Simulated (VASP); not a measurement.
The system is Sb2Au.

```
CELL_PARAMETERS angstrom
0.00000 3.32800 3.32800
3.32800 0.00000 3.32800
3.32800 3.32800 0.00000
ATOMIC_POSITIONS crystal
Au 0.00000 0.00000 0.00000
Sb 0.75000 0.75000 0.75000
Sb 0.25000 0.25000 0.25000
```

```yaml
Program: VASP 6.6.1
Task: single point
Functional: PBE
Potentials_or_basis: VASP PAW PBE potentials, release 64 (Au, Sb)
Cutoff: 520 eV
k_mesh: 7 × 7 × 7
Occupations: fermi-dirac, width 0.05 eV
Spin: no spin polarisation
```

On this cell: pressure 9.0 GPa; largest force zero by symmetry; band gap on the k mesh none (metal or under the smearing width).

The same run follows on a disturbed copy (atoms moved at random, drawn with an rms of 0.05 Å):

```xyz
3
Lattice="0.0000 3.3280 3.3280 3.3280 0.0000 3.3280 3.3280 3.3280 0.0000" Properties=species:S:1:pos:R:3 pbc="T T T"
Au   -0.0064   -0.0201    0.0193
Sb    5.0087    4.9434    5.0265
Sb    1.7162    1.6386    1.6711
```

Task: What changes?

Result: The energy (extrapolated to zero smearing) moves by +3.0 meV/atom; pressure 9.1 GPa; largest force 0.238 eV/Å; band gap on the k mesh none (metal or under the smearing width).

Forces on the atoms (eV/Å):
```
Au   0.172 -0.063  0.003
Sb   0.042  0.113 -0.092
Sb  -0.215 -0.051  0.090
```

Stress tensor (GPa, compression positive):
```
 9.09  0.12 -0.12
 0.12  9.11 -0.20
-0.12 -0.20  9.12
```

Cost: of two timed runs behind this (PBE single point; inputs of 3 atoms), the shorter took 32 s of wall time and the longer 2.4 min, on one MPI rank of Intel Xeon Platinum 8488C (Sapphire Rapids). Launch command: `mpirun -np 1 vasp_std > vasp.out`. The hosts were shared with other jobs, which can slow a run.
